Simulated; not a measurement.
# LiO under changes of volume

One of the cells (7.608 Å³/atom); the others are scaled copies at fixed shape and fractional positions:

```xyz
2
Lattice="2.6716 0.0000 0.0000 0.0000 2.6716 0.0000 0.0000 0.0000 2.1319" Properties=species:S:1:pos:R:3 pbc="T T T"
O     1.3358    1.3358    1.0659
Li    0.0000    0.0000    0.0000
```

The cell comes from a database or a generator and needn't be the stable form of this composition.

```yaml
Program: an electronic-structure code
Functional: PBE
Potentials_or_basis: built-in PAW
Cutoff: "420 eV (not typed: the program's choice for these potentials)"
k_mesh: 10 × 10 × 12
Occupations: fermi-dirac, width 0.05 eV
Spin: no spin polarisation
```

```tsv
volume (Å³/atom)	energy over the lowest point (meV/atom)	pressure (GPa)
7.152	4.80	4.9
7.304	1.37	2.6
7.456	0.00	0.5
7.608	0.59	-1.4
7.760	2.83	-3.1
7.912	6.64	-4.7
8.065	?	?
```

Q: What does the run at 8.065 Å³/atom give?

A: Energy over the lowest point 11.83 meV/atom; pressure -6.1 GPa.

Worked out: A Birch-Murnaghan fit of order 3 (a polynomial in V^(-2/3)) to the other rows has its minimum at 7.49 Å³/atom with B0 = V·E''(V) = 96 GPa and B' = 4.1 at fixed shape and positions, which overstates the stiffness. It gives 11.87 meV/atom at 8.065 Å³/atom, against the run's 11.83, and -dE/dV = -6.2 GPa, against -6.1.

Energies are extrapolated to zero smearing.

Caveats: an odd number of electrons without spin polarisation forces a metal; a magnetic or distorted state may lie lower.

Run times: 7 timed runs behind this (PBE single point; inputs of 2 atoms) took 0.46 to 0.6 s of wall time each (median 0.52 s), on 2 threads of Intel Xeon 6975P-C (Granite Rapids). Launch command: `dft run input.yaml --threads 2 --pin off --max-ram 5120MiB --backend cpu --events-out ev --progress --plain --runs-dir out`. The hosts were shared with other jobs. The program was a development build.
